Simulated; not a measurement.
Mg3Fe: the effect of target pressure

Mg3Fe:

```
Fe Mg
1.0
     2.93339    0.00000    0.00000
     0.00000    4.66957    0.00000
     0.00000    0.00000    5.14882
Fe Mg
1 3
Direct
  0.00000 0.00000 0.15881
  0.00000 0.50000 0.85784
  0.50000 0.50000 0.32017
  0.50000 0.00000 0.66317
```

The cell comes from a database or a generator and needn't be the stable form of this composition.

Alike in all runs:

* Program: an electronic-structure code
* Task: relaxation of cell and atoms
* Functional: r2SCAN
* Potentials or basis: built-in PAW
* Cutoff: 500 eV (not typed: the program's choice for these potentials)
* k mesh: 9 × 6 × 5
* Occupations: fermi-dirac, width 0.05 eV
* Spin: collinear spin, ferromagnetic start
* Starting moments: [3.0, 0.0, 0.0, 0.0] μB

Each run relaxes the cell or the atoms first.

Task: One run gave: relaxed volume 16.21 Å³/atom; moment 2.48 μB. Which target pressure did it use?
A. 10 GPa
B. 20 GPa
C. 2 GPa
D. 5 GPa
E. 0 GPa

Result: A.

| target pressure | relaxed volume (Å³/atom) | moment (μB) |
| --- | --- | --- |
| 0 GPa | 18.79 | 2.66 |
| 2 GPa | 18.11 | 2.62 |
| 5 GPa | 17.28 | 2.55 |
| 10 GPa | 16.21 | 2.48 |
| 20 GPa | 14.73 | 2.38 |

Caveats: the magnetic or orbital state may not be the lowest; the plane-wave basis is chosen anew once the cell has moved, so the energies of steps on either side of that aren't comparable; the PAW data sets come from PBE, with cores solved anew for the run's functional, which leaves a small shift of forces and pressure; the volume moved by over 15 % (some runs).

Runs at the PBE level aren't shown here.

Cost: 5 timed runs behind this (r2SCAN cell relaxation; inputs of 4 atoms) took 3.5 to 7.8 min of wall time each (median 4.5 min), on 2 threads of Intel Xeon Platinum 8488C (Sapphire Rapids). Launch command: `dft run input.yaml --threads 2 --pin off --max-ram 5632MiB --backend cpu --events-out ev --progress --plain --runs-dir out`. The hosts were shared, so the times are rough. The program was a development build.
